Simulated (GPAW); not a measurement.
# NbC (Niobocarbide) (Fm-3m) in GPAW: further runs, part 2 of 2

GPAW 26.7.0. The steps go on from the part before.

## 3. Band structure, r4SCAN, spin-orbit coupling, no magnetisation

Input file run.py:

```python
import numpy as np
import spglib
from ase import Atoms
from ase.dft.bandgap import bandgap
from ase.io import read, write
from ase.units import GPa
from gpaw import GPAW, PW
from gpaw.spinorbit import soc_eigenstates

atoms = read('NbC.cif')
cell, positions, numbers = spglib.find_primitive(
    (atoms.cell[:], atoms.get_scaled_positions(), atoms.numbers), symprec=1e-4)
atoms = Atoms(numbers, cell=cell, scaled_positions=positions, pbc=True)

calc = GPAW(mode=PW(800),
            xc='MGGA_X_R4SCAN+MGGA_C_R2SCAN',
            kpts={'size': (8, 8, 8), 'gamma': True},
            occupations={'name': 'fermi-dirac', 'width': 0.05},
            nbands=19,
            convergence={'density': 1e-05, 'energy': 1e-05},
            maxiter=150,
            txt='gpaw.txt')
atoms.calc = calc
energy = atoms.get_potential_energy()
forces = atoms.get_forces()
stress = atoms.get_stress()
calc.write('gs.gpw')
write('result.traj', atoms)
print(f'Energy: {energy:.6f} eV')
print('Forces (eV/A):')
print(forces.round(4))
print('Stress (GPa):', (stress / GPa).round(3))
print('Fermi level:', round(calc.get_fermi_level(), 4), 'eV')
print(f'Gap: {bandgap(calc)[0]:.4f} eV, direct: {bandgap(calc, direct=True)[0]:.4f} eV')

path = atoms.cell.bandpath('GXWKGLUWLK,UX', npoints=60, eps=1e-4)
bs_calc = calc.fixed_density(kpts=path, symmetry='off', nbands=28,
                             convergence={'bands': 'CBM+6.0', 'eigenstates': 1e-6}, txt='bands.txt')
bs = bs_calc.band_structure()
bs.write('bs.json')
print(f'Gap on the path: {bandgap(bs_calc)[0]:.4f} eV')

soc = soc_eigenstates(bs_calc, theta=90, phi=0, ignore_xc_potential=True)
np.savetxt('soc_bands.dat', soc.eigenvalues(), fmt='%.4f')
mesh = soc_eigenstates('gs.gpw', theta=90, phi=0, ignore_xc_potential=True)
np.savetxt('soc_mesh.dat', mesh.eigenvalues(), fmt='%.4f')
print('Fermi level with spin-orbit coupling:', round(mesh.fermi_level, 4), 'eV')
```

Input file NbC.cif:

```cif
data_NbC
_cell_length_a 4.46910000
_cell_length_b 4.46910000
_cell_length_c 4.46910000
_cell_angle_alpha 90.00000000
_cell_angle_beta 90.00000000
_cell_angle_gamma 90.00000000
_space_group_name_H-M_alt 'Fm-3m'
_space_group_name_Hall '-F 4 2 3'
_space_group_IT_number 225
loop_
_space_group_symop_operation_xyz
'x,y,z'
'-x,-y,-z'
'-y,x,z'
'y,-x,-z'
'-x,-y,z'
'x,y,-z'
'y,-x,z'
'-y,x,-z'
'x,-y,-z'
'-x,y,z'
'-y,-x,-z'
'y,x,z'
'-x,y,-z'
'x,-y,z'
'y,x,-z'
'-y,-x,z'
'z,x,y'
'-z,-x,-y'
'z,-y,x'
'-z,y,-x'
'z,-x,-y'
'-z,x,y'
'z,y,-x'
'-z,-y,x'
'-z,x,-y'
'z,-x,y'
'-z,-y,-x'
'z,y,x'
'-z,-x,y'
'z,x,-y'
'-z,y,x'
'z,-y,-x'
'y,z,x'
'-y,-z,-x'
'x,z,-y'
'-x,-z,y'
'-y,z,-x'
'y,-z,x'
'-x,z,y'
'x,-z,-y'
'-y,-z,x'
'y,z,-x'
'-x,-z,-y'
'x,z,y'
'y,-z,-x'
'-y,z,x'
'x,-z,y'
'-x,z,-y'
'x,y+1/2,z+1/2'
'-x,-y+1/2,-z+1/2'
'-y,x+1/2,z+1/2'
'y,-x+1/2,-z+1/2'
[... 63 lines left out ...]
'-z+1/2,y,-x+1/2'
'z+1/2,-x,-y+1/2'
'-z+1/2,x,y+1/2'
'z+1/2,y,-x+1/2'
'-z+1/2,-y,x+1/2'
'-z+1/2,x,-y+1/2'
'z+1/2,-x,y+1/2'
'-z+1/2,-y,-x+1/2'
'z+1/2,y,x+1/2'
'-z+1/2,-x,y+1/2'
'z+1/2,x,-y+1/2'
'-z+1/2,y,x+1/2'
'z+1/2,-y,-x+1/2'
'y+1/2,z,x+1/2'
'-y+1/2,-z,-x+1/2'
'x+1/2,z,-y+1/2'
'-x+1/2,-z,y+1/2'
'-y+1/2,z,-x+1/2'
'y+1/2,-z,x+1/2'
'-x+1/2,z,y+1/2'
'x+1/2,-z,-y+1/2'
'-y+1/2,-z,x+1/2'
'y+1/2,z,-x+1/2'
'-x+1/2,-z,-y+1/2'
'x+1/2,z,y+1/2'
'y+1/2,-z,-x+1/2'
'-y+1/2,z,x+1/2'
'x+1/2,-z,y+1/2'
'-x+1/2,z,-y+1/2'
'x+1/2,y+1/2,z'
'-x+1/2,-y+1/2,-z'
'-y+1/2,x+1/2,z'
'y+1/2,-x+1/2,-z'
'-x+1/2,-y+1/2,z'
'x+1/2,y+1/2,-z'
'y+1/2,-x+1/2,z'
'-y+1/2,x+1/2,-z'
'x+1/2,-y+1/2,-z'
'-x+1/2,y+1/2,z'
'-y+1/2,-x+1/2,-z'
'y+1/2,x+1/2,z'
'-x+1/2,y+1/2,-z'
'x+1/2,-y+1/2,z'
'y+1/2,x+1/2,-z'
'-y+1/2,-x+1/2,z'
'z+1/2,x+1/2,y'
'-z+1/2,-x+1/2,-y'
'z+1/2,-y+1/2,x'
'-z+1/2,y+1/2,-x'
'z+1/2,-x+1/2,-y'
'-z+1/2,x+1/2,y'
'z+1/2,y+1/2,-x'
'-z+1/2,-y+1/2,x'
'-z+1/2,x+1/2,-y'
'z+1/2,-x+1/2,y'
'-z+1/2,-y+1/2,-x'
'z+1/2,y+1/2,x'
'-z+1/2,-x+1/2,y'
'z+1/2,x+1/2,-y'
'-z+1/2,y+1/2,x'
'z+1/2,-y+1/2,-x'
'y+1/2,z+1/2,x'
'-y+1/2,-z+1/2,-x'
'x+1/2,z+1/2,-y'
'-x+1/2,-z+1/2,y'
'-y+1/2,z+1/2,-x'
'y+1/2,-z+1/2,x'
'-x+1/2,z+1/2,y'
'x+1/2,-z+1/2,-y'
'-y+1/2,-z+1/2,x'
'y+1/2,z+1/2,-x'
'-x+1/2,-z+1/2,-y'
'x+1/2,z+1/2,y'
'y+1/2,-z+1/2,-x'
'-y+1/2,z+1/2,x'
'x+1/2,-z+1/2,y'
'-x+1/2,z+1/2,-y'
loop_
_atom_site_label
_atom_site_type_symbol
_atom_site_symmetry_multiplicity
_atom_site_Wyckoff_symbol
_atom_site_fract_x
_atom_site_fract_y
_atom_site_fract_z
_atom_site_occupancy
Nb1 Nb 4 a 0.0000000000 0.0000000000 0.0000000000 1
C1 C 4 b 0.5000000000 0.0000000000 0.0000000000 1
```

Potentials or basis: GPAW PAW data sets (gpaw-data 1.2.1), pw.

Started as:

```console
OMP_NUM_THREADS=1 python run.py
```

gpaw.txt:

```text
__  _  _
 | _ |_)|_||  |
 |__||  | ||/\| - 26.7.0

Input parameters:
  mode=PW(ecut=800.0),
  convergence={'density': 1e-05, 'energy': 1e-05},
  kpts=MonkhorstPack(size=(8, 8, 8), gamma=True),
  maxiter=150,
  nbands=19,
  occupations=Occupations(name='fermi-dirac', width=0.05),
  xc=XC(name='MGGA_X_R4SCAN+MGGA_C_R2SCAN')

Diagonalizing LCAO Hamiltonian
Converting LCAO to pw mode

              C

       Nb

Atoms  # Å, Bohr magnetons
|   | symbol |        x |        y |        z |    initial magnetic moments |
|---|--------|----------|----------|----------|-----------------------------|
| 0 |     Nb | 0.000000 | 0.000000 | 0.000000 | ( 0.0000,  0.0000,  0.0000) |
| 1 |      C | 2.234550 | 2.234550 | 2.234550 | ( 0.0000,  0.0000,  0.0000) |

Unit cell  # Å
| periodic |        x |        y |        z |  lengths |    angles |
|----------|----------|----------|----------|----------|-----------|
|      yes | 0.000000 | 2.234550 | 2.234550 | 3.160131 | 60.000000 |
|      yes | 2.234550 | 0.000000 | 2.234550 | 3.160131 | 60.000000 |
|      yes | 2.234550 | 2.234550 | 0.000000 | 3.160131 | 60.000000 |

Number of symmetries: 48
Symmetry operations  # r_c * U_cc + t_c -> r_c
|    | kind |            matrix            |
|----|------|------------------------------|
|  0 |  σ   |  1, 0, 0,  1, 0,-1,  1,-1, 0 |
|  1 |  C2  |  1, 0, 0,  1,-1, 0,  1, 0,-1 |
|  2 |  E   |  1, 0, 0,  0, 1, 0,  0, 0, 1 |
|  3 |  σ   |  1, 0, 0,  0, 0, 1,  0, 1, 0 |
|  4 |  C4  |  1, 0,-1,  1, 0, 0,  1,-1, 0 |
|  5 |  S6  |  1, 0,-1,  1,-1, 0,  1, 0, 0 |
|  6 |  σ   |  1, 0,-1,  0, 1,-1,  0, 0,-1 |
[... 169 lines left out ...]
- Maximum [total energy] change in last 3 cyles: 1e-05 eV / valence electron
- Maximum integral of absolute [eigenst]ate change: 4e-08 eV^2 / valence electron
maximum number of iterations: 150

SCF iterations
|iter     | |      energy | eigst |  dens |
|---------|-|-------------|-------|-------|
|iter:   1| |  -45.502585 | +0.16 |       |
|iter:   2| |  -39.762128 | -0.76 | -0.75 |
|iter:   3| |  -37.826123 | -0.45 | -0.82 |
|iter:   4| |  -37.731657 | -0.68 | -1.61 |
|iter:   5| |  -37.751461 | -2.08 | -1.73 |
|iter:   6| |  -37.738726 | -2.61 | -2.04 |
|iter:   7| |  -37.737809 | -3.49 | -2.52 |
|iter:   8| |  -37.737728 | -4.21 | -3.13 |
|iter:   9| |  -37.737732c| -5.83 | -3.78 |
|iter:  10| |  -37.737735c| -6.38 | -4.15 |
|iter:  11| |  -37.737735c| -7.20 | -4.56 |
|iter:  12| |  -37.737735c| -7.91c| -5.15c|

Converged in 12 steps
Energy contributions relative to reference atoms: (reference = -104933.775905)

Energy contributions:
  Kinetic:           5.702824
  Coulomb:         -11.279682
  Zero:             -0.146391
  External:          0.000000
  Xc:              -32.011095
  Entropy:          -0.006782
  Spinorbit:         0.000000
  ----------------------------
  Free energy:     -37.741125
  Extrapolated:    -37.737735

dipole moment: (-16.386211, -16.386211, -16.386211)  # |e|*Ang

Fermi level: 13.562
Eigenvalues  # (at kpt = [0.000, 0.000, 0.000])
| band index |      eig [eV] | occ [0-2] |
|------------|---------------|-----------|
|          0 |       -44.228 |     2.000 |
|        ... |               |           |
|          3 |       -19.262 |     2.000 |
|          4 |        -0.916 |     2.000 |
|          5 |        12.063 |     2.000 |
|          6 |        12.063 |     2.000 |
|          7 |        12.063 |     2.000 |
|          8 |        13.081 |     2.000 |
[... 8 lines left out ...]
|         17 |        36.236 |     0.000 |
|         18 |        41.235 |     0.000 |

No gap
No difference between direct/indirect transitions

Forces  # eV/Ang
|       x |        y |       z |
|---------|----------|---------|
| 0.00000 | -0.00000 | 0.00000 |  # Nb   0
| 0.00000 |  0.00000 | 0.00000 |  # C    1

Stress tensor  # eV/Ang^3
|         x |         y |         z |
|-----------|-----------|-----------|
| -0.003600 |  0.000000 |  0.000000 |
|  0.000000 | -0.003600 |  0.000000 |
|  0.000000 |  0.000000 | -0.003600 |

# Writing to gs.gpw (mode='')
```

stdout:

```text
Energy: -37.737735 eV
Forces (eV/A):
[[ 0. -0.  0.]
 [ 0.  0.  0.]]
Stress (GPa): [-0.577 -0.577 -0.577  0.     0.     0.   ]
Fermi level: 13.5619 eV
Gap: 0.0000 eV, direct: 0.0000 eV
Gap on the path: 0.0000 eV
Fermi level with spin-orbit coupling: 13.5606 eV
```

bands.txt:

```text
Diagonalizing LCAO Hamiltonian
Converting LCAO to pw mode
convergence criteria:
- Maximum integral of absolute [eigenst]ate change: 1e-06 eV^2 / valence electron
maximum number of iterations: 150

SCF iterations
|iter     | |      energy | eigst |  dens |
|---------|-|-------------|-------|-------|
[... 64 lines left out ...]
         [0.42857143, 0.42857143, 0.64285714],
         [0.41071429, 0.41071429, 0.67857143],
         [0.39285714, 0.39285714, 0.71428571],
         [0.375     , 0.375     , 0.75      ],
         [0.625     , 0.25      , 0.625     ],
         [0.59375   , 0.1875    , 0.59375   ],
         [0.5625    , 0.125     , 0.5625    ],
         [0.53125   , 0.0625    , 0.53125   ],
         [0.5       , 0.        , 0.5       ]])),
  maxiter=150,
  nbands=28,
  occupations=Occupations(name='fermi-dirac', width=0.05),
  symmetry=Symmetry(point_group=False, time_reversal=False),
  xc=XC(name='MGGA_X_R4SCAN+MGGA_C_R2SCAN')
```

What came out:

```yaml
Free_energy: -37.7411 eV
Pressure: 0.6 GPa
Band_gap_along_the_path: none (metal or under the smearing width)
```

Levels at the corners of the path, in eV from the Fermi level:
| point | band 14 | band 15 | band 16 | band 17 | band 18 | band 19 | band 20 | band 21 |
| --- | --- | --- | --- | --- | --- | --- | --- | --- |
| Γ | -1.53 | -1.44 | -1.44 | -0.53 | -0.53 | -0.45 | -0.45 | -0.45 |
| X | -4.31 | -1.72 | -1.72 | -1.57 | -1.57 | 1.78 | 1.78 | 3.15 |
| W | -4.86 | -4.70 | -4.70 | 1.45 | 1.45 | 1.45 | 1.45 | 3.21 |
| K | -4.65 | -3.95 | -3.95 | -0.47 | -0.47 | 2.44 | 2.44 | 3.41 |
| Γ | -1.53 | -1.44 | -1.44 | -0.53 | -0.53 | -0.45 | -0.45 | -0.45 |
| L | -5.66 | -5.62 | -5.62 | 2.07 | 2.07 | 2.07 | 2.07 | 3.60 |
| U | -4.65 | -3.95 | -3.95 | -0.47 | -0.47 | 2.44 | 2.44 | 3.41 |
| W | -4.86 | -4.70 | -4.70 | 1.45 | 1.45 | 1.45 | 1.45 | 3.21 |
| L | -5.66 | -5.62 | -5.62 | 2.07 | 2.07 | 2.07 | 2.07 | 3.60 |
| K | -4.65 | -3.95 | -3.95 | -0.47 | -0.47 | 2.44 | 2.44 | 3.41 |
| U | -4.65 | -3.95 | -3.95 | -0.47 | -0.47 | 2.44 | 2.44 | 3.41 |
| X | -4.31 | -1.72 | -1.72 | -1.57 | -1.57 | 1.78 | 1.78 | 3.15 |

Caveat: spin-orbit coupling was added after a scalar SCF, so levels and gaps hold it while energy, forces, pressure and moments don't; this program's spin-orbit splittings come out too wide for heavy elements; the PAW data sets were made with another functional, which shifts forces and pressure a little.
